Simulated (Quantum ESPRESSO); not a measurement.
Set up this calculation in Quantum ESPRESSO 7.5, as the native input.

- Task: dielectric tensor
- Functional: PBEsol
- Potentials or basis: PseudoDojo 0.4 FR PBEsol standard
- Cutoff: 1143 eV
- Density cutoff: 4572 eV
- k mesh: 6 × 6 × 6, shifted
- Occupations: fermi-dirac, width 0.05 eV
- Spin: spin-orbit coupling, no magnetisation
- Mixing beta: 0.5
- Most SCF iterations: 120
- SCF threshold: 1e-09 Ry

Crystal: TiPbO3.

```
CELL_PARAMETERS angstrom
3.96905 0.00000 0.00000
0.00000 3.96905 0.00000
0.00000 0.00000 3.96905
ATOMIC_POSITIONS crystal
Pb 0.00000 0.00000 0.00000
Ti 0.50000 0.50000 0.50000
O 0.00000 0.50000 0.50000
O 0.50000 0.50000 0.00000
O 0.50000 0.00000 0.50000
```

Measurements of this composition are mostly on another form, of space group No. 99.

These files were run (other wordings do the same):

pw.in

```
&CONTROL
  calculation = 'scf'
  prefix = 'pwscf'
  outdir = './tmp'
  pseudo_dir = './pseudo'
  tprnfor = .true.
  tstress = .true.
  disk_io = 'low'
/
&SYSTEM
  ibrav = 0
  nat = 5
  ntyp = 3
  ecutwfc = 84
  nbnd = 62
  occupations = 'smearing'
  smearing = 'fd'
  degauss = 0.00367493
  noncolin = .true.
  lspinorb = .true.
/
&ELECTRONS
  conv_thr = 1d-09
  electron_maxstep = 120
  mixing_beta = 0.5
/
ATOMIC_SPECIES
Pb   207.2000 Pb.upf
Ti    47.8670 Ti.upf
O     15.9990 O.upf
CELL_PARAMETERS angstrom
   3.9690490000    0.0000000000    0.0000000000
   0.0000000000    3.9690490000    0.0000000000
   0.0000000000    0.0000000000    3.9690490000
ATOMIC_POSITIONS crystal
Pb     0.0000000000    0.0000000000    0.0000000000
Ti     0.5000000000    0.5000000000    0.5000000000
O      0.0000000000    0.5000000000    0.5000000000
O      0.5000000000    0.5000000000    0.0000000000
O      0.5000000000    0.0000000000    0.5000000000
K_POINTS automatic
6 6 6 1 1 1
```

scf2.in

```
&CONTROL
  calculation = 'scf'
  prefix = 'pwscf'
  outdir = './tmp'
  pseudo_dir = './pseudo'
  tprnfor = .true.
  tstress = .true.
  disk_io = 'low'
/
&SYSTEM
  ibrav = 0
  nat = 5
  ntyp = 3
  ecutwfc = 84
  nbnd = 62
  occupations = 'fixed'
  noncolin = .true.
  lspinorb = .true.
/
&ELECTRONS
  conv_thr = 1d-13
  electron_maxstep = 120
  mixing_beta = 0.5
  startingpot = 'file'
  startingwfc = 'file'
/
ATOMIC_SPECIES
Pb   207.2000 Pb.upf
Ti    47.8670 Ti.upf
O     15.9990 O.upf
CELL_PARAMETERS angstrom
   3.9690490000    0.0000000000    0.0000000000
   0.0000000000    3.9690490000    0.0000000000
   0.0000000000    0.0000000000    3.9690490000
ATOMIC_POSITIONS crystal
Pb     0.0000000000    0.0000000000    0.0000000000
Ti     0.5000000000    0.5000000000    0.5000000000
O      0.0000000000    0.5000000000    0.5000000000
O      0.5000000000    0.5000000000    0.0000000000
O      0.5000000000    0.0000000000    0.5000000000
K_POINTS automatic
6 6 6 1 1 1
```

ph.in

```
dielectric of TiPbO3
&INPUTPH
  prefix = 'pwscf'
  outdir = './tmp'
  tr2_ph = 1d-16
  fildyn = 'dyn'
  niter_ph = 60
  alpha_mix(1) = 0.7
  epsil = .true.
  trans = .false.
  zeu = .true.
/
0.0000000000 0.0000000000 0.0000000000
```

Potentials or basis: PseudoDojo 0.4 FR PBEsol standard.

Launch:

```bash
$ OMP_NUM_THREADS=1 pw.x -in pw.in > pw.out
$ OMP_NUM_THREADS=1 pw.x -in scf2.in > scf2.out
$ OMP_NUM_THREADS=1 ph.x -in ph.in > ph.out
```

Results of the run:

| Quantity | Value |
| --- | --- |
| Pressure | -6.8 GPa |
| Electronic dielectric tensor (diagonal) | 8.91 |
| Born charges (mean of the diagonal) | Pb +3.99; Ti +7.21; O -3.73 e |

Caveat: the cell is more than 3 GPa from zero pressure, which shifts response properties.

It took 22 min on 1 thread of Arm Neoverse V2, with other jobs on the host, peak memory 0.28 GiB.
